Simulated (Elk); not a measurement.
The cell comes from COD entry 1522741, which wasn't checked; take it as a given geometry.

An all-electron run of HfPt with Elk.

Method: Elk 11.2.3 with local patches, DFT, revPBE, all-electron APW+lo, Dirac cores, scalar-relativistic bands. Elk works in atomic units (hartree, bohr). Against the base run: functional revPBE.

```
tasks
  0
  110
  115

xctype
  21

rgkmax
  8.0

gmaxvr
  16.0

lmaxapw
  10

lmaxo
  8

lmaxi
  3

nrmtscf
  2.0

nempty
  8

epspot
  1e-06

epsengy
  1e-05

maxscl
  120

hmaxvr
  6.0

swidth
  0.002

tforce
  .true.

sppath
  './'

avec
  6.10381538254 0.00000000000 0.00000000000
  0.00000000000 6.10381538254 0.00000000000
  0.00000000000 0.00000000000 6.10381538254

atoms
  2
  'Hf.in'
  1
  0.000000000000 0.000000000000 0.000000000000   0.000 0.000 0.000
  'Pt.in'
  1
  0.500000000000 0.500000000000 0.500000000000   0.000 0.000 0.000

ngridk
  9 9 9
```

The last loops of INFO.OUT:

```


┌──────────────────┐
│ Loop number : 19 │
└──────────────────┘

Energies :
 Fermi                       :     0.45774677672666
 sum of occupied eigenvalues :     -20552.512937128
 electron kinetic            :      38000.682116559
 core electron kinetic       :      36637.374686596
 Coulomb                     :     -70877.947896595
 Coulomb potential           :     -57679.931172958
 nuclear-nuclear             :     -3356.7539519118
 electron-nuclear            :     -77444.171129131
 Hartree                     :      9922.9771844479
 Madelung                    :     -42037.982310116
 xc potential                :     -873.26388072934
 exchange                    :     -658.87814296177
 correlation                 :     -9.1538318981027
 electron entropic           :    -0.77197626725362E-03
 total energy                :     -33545.298526872

Density of states at Fermi energy :    60.53490478
 (states/Hartree/unit cell)

Estimated indirect band gap :   0.8473732900E-03
 from k-point 21 to k-point 15
Estimated direct band gap   :   0.2364521743E-01
 at k-point 21

Charges :
 core                        :    94.00000000
 valence                     :    56.00000000
 interstitial                :    2.717148016
 muffin-tins (core leakage)
  species : 1 (Hf)
   atom 1                    :    70.10397175     (  0.9849841547E-06)
  species : 2 (Pt)
   atom 1                    :    77.17888023     (  0.4186341360E-03)
 total in muffin-tins        :    147.2828520
 total calculated charge     :    149.9997822
 total charge                :    150.0000000
 error                       :   0.2177807955E-03

RMS change in Kohn-Sham potential (target) :   0.1365145523E-07 (  0.1000000000E-05)
Absolute change in total energy (target)   :   0.2150969522E-05 (  0.1000000000E-04)

Convergence targets achieved

┌──────────────────┐
│ Loop number : 20 │
└──────────────────┘

Energies :
 Fermi                       :     0.45774677864139
 sum of occupied eigenvalues :     -20552.512936621
 electron kinetic            :      38000.682117040
 core electron kinetic       :      36637.374686915
 Coulomb                     :     -70877.947897099
 Coulomb potential           :     -57679.931173248
 nuclear-nuclear             :     -3356.7539519118
 electron-nuclear            :     -77444.171129818
 Hartree                     :      9922.9771846305
 Madelung                    :     -42037.982310475
 xc potential                :     -873.26388041289
 exchange                    :     -658.87814296833
 correlation                 :     -9.1538318974354
 electron entropic           :    -0.77197627151303E-03
 total energy                :     -33545.298526901

Density of states at Fermi energy :    60.53490486
 (states/Hartree/unit cell)

Estimated indirect band gap :   0.8473743187E-03
 from k-point 21 to k-point 15
Estimated direct band gap   :   0.2364521689E-01
 at k-point 21

Charges :
 core                        :    94.00000000
 valence                     :    56.00000000
 interstitial                :    2.717148005
 muffin-tins (core leakage)
  species : 1 (Hf)
   atom 1                    :    70.10397175     (  0.9849847515E-06)
  species : 2 (Pt)
   atom 1                    :    77.17888024     (  0.4186341345E-03)
 total in muffin-tins        :    147.2828520
 total calculated charge     :    149.9997822
 total charge                :    150.0000000
 error                       :   0.2177807956E-03

┌──────────────────────────────┐
│ Self-consistent loop stopped │
└──────────────────────────────┘

Warning : core states of species 2 leak from the muffin-tin :   0.4186341345E-03

Wrote STATE.OUT

Warning : forces can be off the total's slope at a low rgkmax or by a GGA

Forces :
 species :    1 (Hf)
  atom :    1
   Hellmann-Feynman          :    -0.00000000   -0.00000000    0.00000000
   IBS                       :     0.00000000    0.00000000    0.00000000
   total force               :     0.00000000    0.00000000    0.00000000
   total magnitude           :     0.00000000
 species :    2 (Pt)
  atom :    1
   Hellmann-Feynman          :    -0.00000000    0.00000000    0.00000000
   IBS                       :     0.00000000   -0.00000000    0.00000000
   total force               :    -0.00000000   -0.00000000    0.00000000
   total magnitude           :     0.00000000
```

Elk prints its gap estimates for metals too, where they mean nothing.

The Elk run behind this (2 atoms in its input) took 2.4 min on one thread (processor not recorded).
